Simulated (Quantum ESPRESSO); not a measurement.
Mn3Si:

```
CELL_PARAMETERS angstrom
0.00000 2.86100 2.86100
2.86100 0.00000 2.86100
2.86100 2.86100 0.00000
ATOMIC_POSITIONS crystal
Mn 0.75000 0.75000 0.75000
Mn 0.25000 0.25000 0.25000
Mn 0.50000 0.50000 0.50000
Si 0.00000 0.00000 0.00000
```

Base run:

```yaml
Program: Quantum ESPRESSO 7.5
Functional: PBEsol
Potentials_or_basis: GBRV 1.5 PBEsol
Cutoff: 612 eV
Density_cutoff: 4898 eV
k_mesh: 7 × 7 × 7
Occupations: fermi-dirac, width 0.05 eV
Spin: collinear spin, ferromagnetic start
Starting_moments: "[4.0, 4.0, 4.0, 0.0] μB"
Hubbard_terms: Mn d U = 2 eV
```

Its results: band gap on the k mesh none (metal or under the smearing width); pressure 14.5 GPa; net moment 8.97 μB per cell; site moments Mn +2.97, +2.94; Si -0.17 μB.

Question: After a change of settings the same cell gave: band gap on the k mesh none (metal or under the smearing width); pressure 49.8 GPa; net moment 11.50 μB per cell; site moments Mn +3.63, +4.04; Si -0.19 μB. Which change was it?
A. hubbard terms from Mn d U = 2 eV to Mn d U = 1 eV
B. hubbard terms from Mn d U = 2 eV to none
C. hubbard terms from Mn d U = 2 eV to Mn d U = 6 eV

Answer: C.

Caveats: the U is typed as a test and isn't derived for this compound; the pressure on the cell as given is tens of GPa (some runs).

Run times: 8 timed runs behind this (inputs of 4 atoms) needed 1.9 to 4.5 min of wall time each (median 2 min), on 2 MPI ranks of Arm Neoverse V2. The hosts were shared with other jobs, which can slow a run.
